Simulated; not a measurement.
## HfO$_{2}$: from supercell energies to defect levels (N interstitial)

Level of theory: DFT PBE, scalar-relativistic, plane waves, PAW. Run with 420 eV cutoff, 2×2×2 k-mesh, shifted by half a step, Gaussian smearing of 0.01 eV, collinear spin in charge 0, -2 alone.

Host crystal, relaxed:

```xyz
12
Lattice="5.2938 0.0000 0.0000 0.0000 5.0692 0.0000 0.0000 0.0000 5.1010" Properties=species:S:1:pos:R:3 pbc="T T T"
Hf    0.1727    1.3499    1.2242
Hf    2.4742    1.3499    3.7746
Hf    2.8196    3.7194    1.2242
Hf    5.1211    3.7194    3.7746
O     1.9343    0.3427    1.9544
O     0.7126    0.3427    4.5049
O     3.8602    2.3461    2.4988
O     4.0806    2.3461    5.0492
O     1.4336    2.7231    5.0492
O     1.2133    2.7231    2.4988
O     4.5812    4.7266    1.9544
O     3.3595    4.7266    4.5049
```

The N interstitial was set at (0.167, 0.833, 0.167) of the host cell, in a supercell of 48 sites (548 Å³), relaxed at fixed cell in each charge q. In charges 0, -2, -1 some atom moved by up to 1.4 Å, so the relaxed defect can differ in kind from the start: near the site, 1 O at 1.84 Å, 1 O at 1.88 Å, 1 O at 1.93 Å, 1 O at 2.00 Å, 1 Hf at 2.04 Å became 1 O at 1.38 Å (charge 0); 1 Hf at 2.03 Å, 1 Hf at 2.10 Å, 1 O at 2.14 Å, 1 Hf at 2.24 Å, 1 O at 2.48 Å, 2 O at 2.56 Å (charge -2); 1 O at 1.48 Å (charge -1). The host's Kohn–Sham gap is 4.36 eV and its static dielectric constant 24.2 (mean). For each charge: the supercell's free energy over the neutral one with q electrons exchanged at the valence band top, F(q) − F(0) + qE_v; the image-charge term; and the term that aligns the potential far from the defect with the host's.

Spin-orbit coupling is left out, which matters for the bands and energies of heavy elements.

```csv
q,F(q) − F(0) + qE_v (eV),image charge (eV),alignment (eV)
0,0.000,0.000,0.000
-1,1.635,0.106,-0.197
-2,4.440,0.423,-0.430
```

Add the terms and find the levels between neighbouring charges, ε(q/q′) = [A(q′) − A(q)]/(q − q′), with and without the two corrections.

A(q): 0.000 eV for 0, 1.544 eV for -1, 4.433 eV for -2.
```json
{"level": "(0/-1)", "corrected (eV over E_v)": "1.54", "uncorrected (eV)": "1.63"}
{"level": "(-1/-2)", "corrected (eV over E_v)": "2.89", "uncorrected (eV)": "2.81"}
```

As a check, a point charge in a simple cubic cell of this volume has q²αe²/(2εL) = 0.103 q² eV (e² = 14.40 eV Å, α = 2.837, L = 8.18 Å); the shape of the real cell and the anisotropy of ε can change it somewhat. The term grows as q², so it pushes donor levels down and acceptor levels up.

Which of these charges is lowest with the Fermi level at the valence band top, at mid-gap and at the conduction band bottom?

The line A(q) + qE_F that lies lowest gives the charge: 0 at E_F = 0.00 eV, -1 at E_F = 2.18 eV, -2 at E_F = 4.36 eV. Charges beyond those computed could lie lower near the band edges.

The neutral defect forms at 5.20 eV with atoms taken from and returned to the elements. What are the formation energies at those three Fermi levels, and what share of sites would hold the defect at 1200 K with E_F at mid-gap, if the host still stood at that temperature?

E_f = E_f(0) + A(q) + qE_F = 5.20, 4.56, 0.91 eV. In the dilute limit the share is exp(−E_f/k_BT) = exp(−4.564/0.1034) = 6.8×10⁻²⁰, leaving out degeneracy and vibrational entropy. This is the N-rich limit; a poorer supply of N, or a competing compound of it, raises E_f. The small cell and the narrow Kohn–Sham gap leave errors of tenths of an eV or more, which change the share by orders of magnitude.

Cost: 7 of the runs behind this (inputs of 2 to 49 atoms) needed 4 s to 8.8 min of wall time each (median 50 s), on 1 to 4 threads of AMD EPYC 9B45 (Zen 5) or Arm Neoverse V2 (where recorded). For example: PBE single point (48 atoms), 50 s on 4 threads; PBE relaxation (3 runs, 49 atoms), 2.9 to 8.8 min each on 4 threads. Launch command of the longest: `dft run input.yaml --threads 4 --pin off --max-ram 10240MiB --backend cpu --events-out ev --progress --plain --runs-dir out`. The times give a sense of scale, and aren't a controlled comparison. Some machines were shared, so the times are rough. The program was a development build.
